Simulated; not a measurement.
Space group P-3m1 (No. 164). a = 4.256 Å, b = 4.256 Å, c = 7.311 Å, α = 90.00°, β = 90.00°, γ = 120.00°
```
atom site symmetry x y z
  Sr    1a      -3m.  0.0000  0.0000  0.0000
  Zn    2d       3m.  0.6667  0.3333  0.3704
  As    2d       3m.  0.6667  0.3333  0.7293
```

Equation of state of this SrZn2As2 structure (not necessarily the ground state), with shape and atoms relaxed at each volume where symmetry leaves them free. These are results of an electronic-structure code, DFT PBE, scalar-relativistic, plane waves, PAW, not measurements.

Plane waves to 420 eV, a k mesh through Γ of 12×12×6 on the computed 5-atom cell and Gaussian smearing (0.02 eV); no spin polarisation.

| V (Å³/atom) | E − E(largest V) (meV/atom) | P (GPa) | gap on mesh (eV) |
| --- | --- | --- | --- |
| 20.185 | 37.53 | 9.16 | 0.58 |
| 20.873 | 4.55 | 6.28 | 0.49 |
| 21.562 | -17.02 | 3.83 | 0.41 |
| 22.250 | -28.92 | 1.76 | 0.33 |
| 22.938 | -32.59 | 0.00 | 0.26 |
| 23.626 | -29.28 | -1.50 | 0.19 |
| 24.314 | -20.03 | -2.77 | 0.12 |
| 25.232 | 0.00 | -4.17 | 0.04 |

**Question.** Fit a third-order Birch–Murnaghan equation to E(V).

**Answer.** V0 = 22.94 Å³/atom, B0 = 54 GPa, B0' = 4.4.

Cost: 8 runs of about 14 core-minutes in all, on Arm Neoverse V2 (shared hosts).